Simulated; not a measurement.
# AlGaN$_{2}$: H interstitial

Method: DFT PBE, scalar-relativistic, plane waves, PAW. Run with 420 eV cutoff, 2×2×2 k-mesh, shifted by half a step, Gaussian smearing of 0.01 eV, collinear spin in charge 0 alone.

Host crystal, relaxed:

```
Al Ga N
1.0
     3.16827    0.00000    0.00000
     0.00000    3.16827    0.00000
     0.00000    0.00000    4.46314
Al Ga N
1 1 2
Direct
  0.50000 0.50000 0.50000
  0.00000 0.00000 0.00000
  0.50000 0.00000 0.73827
  0.00000 0.50000 0.26173
```

Supercell of 32 atoms, rows in host cell vectors: 0 -2 1; 0 2 1; -2 0 -1. Atoms relax at the host's cell from a start displaced at random by 0.06 Å near the defect, so other minima may exist. The cell is small, so energies carry finite-size errors of tenths of an eV. The host's Kohn–Sham gap is 2.65 eV.

Defect: H interstitial, charge +1.

Command:

```bash
dft run input.yaml --threads 4 --pin off --max-ram 10240MiB --backend cpu --events-out ev --progress --plain --runs-dir out
```

The input:

```yaml
crystal:
  lattice:
    - [0.0, -6.3365469518, 4.4631407588]
    - [0.0, 6.3365469518, 4.4631407588]
    - [-6.3365469518, 0.0, -4.4631407588]
  atoms:
    - { symbol: Al, position: [0.4997810341, 0.2500481921, 0.2501314731] }
    - { symbol: Al, position: [0.255081198, 0.5053686971, 0.255574046] }
    - { symbol: Al, position: [0.7496713507, -9.22065e-05, 0.2447169589] }
    - { symbol: Al, position: [0.9998211055, 0.7500652085, 0.2501452513] }
    - { symbol: Al, position: [0.7498211518, 0.4951492492, 0.7501470775] }
    - { symbol: Al, position: [0.9997964507, 0.2499365115, 0.7491465572] }
    - { symbol: Al, position: [0.4997886228, 0.7522119788, 0.7500315238] }
    - { symbol: Al, position: [0.2448636917, 0.0001193184, 0.7501250921] }
    - { symbol: Ga, position: [0.7481940802, 0.2507857985, -0.0022332089] }
    - { symbol: Ga, position: [0.4993874156, 0.5000068765, -0.0002033263] }
    - { symbol: Ga, position: [0.0007952437, 0.002326439, 0.0075392355] }
    - { symbol: Ga, position: [0.2497586075, 0.7496597733, -0.0002104175] }
    - { symbol: Ga, position: [9.94599e-05, 0.5000271072, 0.5005055165] }
    - { symbol: Ga, position: [0.2497621111, 0.2503676184, 0.50046551] }
    - { symbol: Ga, position: [0.7525082247, 0.7481599481, 0.5003942985] }
    - { symbol: Ga, position: [0.4965703442, -0.0014964669, 0.4971958496] }
    - { symbol: "N", position: [0.7440224323, 0.2448983712, 0.2494936852] }
    - { symbol: "N", position: [0.4952954583, 0.4949260144, 0.2508088008] }
    - { symbol: "N", position: [0.9946288083, 0.9942667143, 0.2494905509] }
    - { symbol: "N", position: [0.2446776217, 0.7455726487, 0.2507967781] }
    - { symbol: "N", position: [0.9943689682, 0.492907, 0.7501571611] }
    - { symbol: "N", position: [0.2426277562, 0.2446388617, 0.7501201404] }
    - { symbol: "N", position: [0.7418234243, 0.7349034194, 0.748455444] }
    - { symbol: "N", position: [0.4891663053, 0.9923820972, 0.7487130644] }
    - { symbol: "N", position: [0.5049779854, 0.2546849201, 0.4995550087] }
    - { symbol: "N", position: [0.2568959929, 0.507181786, 0.5020434481] }
    - { symbol: "N", position: [0.7547732797, 0.0029678856, 0.4908334471] }
    - { symbol: "N", position: [0.0044527206, 0.7552240467, 0.4995672312] }
    - { symbol: "N", position: [0.7555319741, 0.5052807616, 1.0007320292] }
    - { symbol: "N", position: [0.0128365381, 0.268000646, 1.0111118268] }
    - { symbol: "N", position: [0.505023292, 0.7552699198, 0.9982705733] }
    - { symbol: "N", position: [0.2550099912, 0.0058039158, 1.0006967287] }
    - { symbol: H, position: [0.7522231172, 0.0040922037, 0.7519282079] }
  host:
    lattice:
      - [3.1682734759, 0.0, 0.0]
      - [0.0, 3.1682734759, 0.0]
      - [0.0, 0.0, 4.4631407588]
    atoms:
      - { symbol: Al, position: [0.5, 0.5, 0.5] }
      - { symbol: Ga, position: [0.0, 0.0, 0.0] }
      - { symbol: "N", position: [0.5, 0.0, 0.7382749162] }
      - { symbol: "N", position: [0.0, 0.5, 0.2617250838] }
total_charge: 1
basis:
  ecutwfc: 420
  xc_grid: 2
kpoints:
  mp_grid: { grid: [2, 2, 2], shift: [0.5, 0.5, 0.5] }
hamiltonian:
  xc: pbe
scf:
  occupations: { method: gaussian, width: 0.01 }
output:
  forces: true
  stress: false
  eigenvalues: true
  charged_corrections:
    defect_position: [0.75, 0.0, 0.75]
    epsilon: [[9.6244, 0.0, 0.0], [0.0, 9.6244, 0.0], [0.0, 0.0, 9.6691]]
  write_density: true
  write_potential: true
  elf: true
  volumetric_format: npy
relax:
  adjacent_minimum: "off"
  f_tol: 0.025
  max_steps: 45
```

From the output:

```
Warning: RAYON_NUM_THREADS=4 ignored (pool sized by the plan → 4); use --threads N
Crystal: 33 atoms, lattice volume = 358.407 Å³
Basis set: ecut = 420 eV, 6979 PW (Γ), exchange–correlation on 108×108×108 points (8 copies of the dense FFT grid, shifted against one another)
Bands: 137, of which v1, the nominal top of the filled ones, is band 104 counted from 1 (103 counted from 0)
Symmetry: 1 space group operations
Space group: P1 (ITA 1), of the structure as read, at distance tolerance 7.1e-5 Å
k-points: 4 of 8 (time reversal used)
relax step   1: F+E_penalty+E_count = -40758.88721089 eV  Δ(F+E_penalty+E_count) = +0.000e0 eV  max|allowed force component| = 2.118e0 eV/Å  Δτ_max = 0.0000 Å
relax step   2: F+E_penalty+E_count = -40759.48004524 eV  Δ(F+E_penalty+E_count) = -5.928e-1 eV  max|allowed force component| = 9.028e-1 eV/Å  Δτ_max = 0.1059 Å
relax step   3: F+E_penalty+E_count = -40759.62397033 eV  Δ(F+E_penalty+E_count) = -1.439e-1 eV  max|allowed force component| = 8.078e-1 eV/Å  Δτ_max = 0.1133 Å
relax step   4: F+E_penalty+E_count = -40759.88205843 eV  Δ(F+E_penalty+E_count) = -2.581e-1 eV  max|allowed force component| = 1.407e0 eV/Å  Δτ_max = 0.1957 Å
relax step   5: F+E_penalty+E_count = -40760.13730274 eV  Δ(F+E_penalty+E_count) = -2.552e-1 eV  max|allowed force component| = 9.565e-1 eV/Å  Δτ_max = 0.1950 Å
relax step   6: F+E_penalty+E_count = -40760.30805831 eV  Δ(F+E_penalty+E_count) = -1.708e-1 eV  max|allowed force component| = 8.874e-1 eV/Å  Δτ_max = 0.1948 Å
relax step   7: F+E_penalty+E_count = -40760.65278974 eV  Δ(F+E_penalty+E_count) = -3.447e-1 eV  max|allowed force component| = 1.903e0 eV/Å  Δτ_max = 0.2000 Å
relax step   8: F+E_penalty+E_count = -40760.93225336 eV  Δ(F+E_penalty+E_count) = -2.795e-1 eV  max|allowed force component| = 1.878e0 eV/Å  Δτ_max = 0.1956 Å
relax step   9: F+E_penalty+E_count = -40761.19250445 eV  Δ(F+E_penalty+E_count) = -2.603e-1 eV  max|allowed force component| = 4.503e-1 eV/Å  Δτ_max = 0.2000 Å
relax step  10: F+E_penalty+E_count = -40761.23700733 eV  Δ(F+E_penalty+E_count) = -4.450e-2 eV  max|allowed force component| = 1.734e-1 eV/Å  Δτ_max = 0.1554 Å
relax step  11: F+E_penalty+E_count = -40761.24514309 eV  Δ(F+E_penalty+E_count) = -8.136e-3 eV  max|allowed force component| = 3.883e-2 eV/Å  Δτ_max = 0.0547 Å
relax step  12: F+E_penalty+E_count = -40761.24610489 eV  Δ(F+E_penalty+E_count) = -9.618e-4 eV  max|allowed force component| = 1.356e-2 eV/Å  Δτ_max = 0.0316 Å
SCF converged after 6 iterations
Free energy (F): -40761.246105 eV
E sigma→0 (E₀):  -40761.246105 eV
Fermi energy:    9.844464 eV
```

The relaxation gained 2.36 eV in 12 steps. Time: 73 s on 4 threads of Intel(R) Xeon(R) CPU @ 2.60GHz (Ice Lake), on a shared host, peak memory 1.3 GiB.